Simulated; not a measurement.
Input and command of a plane-wave DFT calculation:

```yaml
crystal:
  lattice:
    - [5.646, 0.0, 0.0]
    - [0.0, 3.513, 0.0]
    - [0.0, 0.0, 6.608]
  atoms:
    - { symbol: Co, position: [0.144, 0.75, 0.0647], spin: 0.27 }
    - { symbol: Co, position: [0.856, 0.25, 0.9353], spin: 0.27 }
    - { symbol: Co, position: [0.356, 0.25, 0.5647], spin: 0.27 }
    - { symbol: Co, position: [0.644, 0.75, 0.4353], spin: 0.27 }
    - { symbol: Co, position: [0.5315, 0.75, 0.8343], spin: 0.46 }
    - { symbol: Co, position: [0.4685, 0.25, 0.1657], spin: 0.46 }
    - { symbol: Co, position: [0.9685, 0.25, 0.3343], spin: 0.46 }
    - { symbol: Co, position: [0.0315, 0.75, 0.6657], spin: 0.46 }
    - { symbol: P, position: [0.7539, 0.75, 0.1249] }
    - { symbol: P, position: [0.2461, 0.25, 0.8751] }
    - { symbol: P, position: [0.7461, 0.25, 0.6249] }
    - { symbol: P, position: [0.2539, 0.75, 0.3751] }
basis:
  ecutwfc: 420
kpoints:
  mp_grid: { grid: [4, 6, 4] }
hamiltonian:
  xc: pbe
scf:
  occupations: { method: gaussian, width: 0.1 }
  lower_state_search: "off"
output:
  forces: true
  stress: true
  eigenvalues: true
  populations: true
magnetization:
  spin_polarized: true
relax:
  adjacent_minimum: "off"
  f_tol: 0.04
  max_steps: 70
  cell: { stress_tol: 0.4 }
```

```bash
dft run input.yaml --threads 4 --pin off --max-ram 8192MiB --backend cpu --events-out ev --progress --plain --runs-dir out
```

Processor: Arm Neoverse V1, 4 threads, on a host shared with other jobs.

**Question.** Estimate time, memory and problem size.

**Answer.** About 2.7 min on 4 threads of Arm Neoverse V1, with other jobs on the host, peak memory 1 GiB. It solves 96 bands at 36 k points (the mesh reduced by the symmetry that the task leaves, which can be less than the crystal's) with about 2505 plane waves (on the last cell), in 93 SCF iterations over 6 ionic steps.
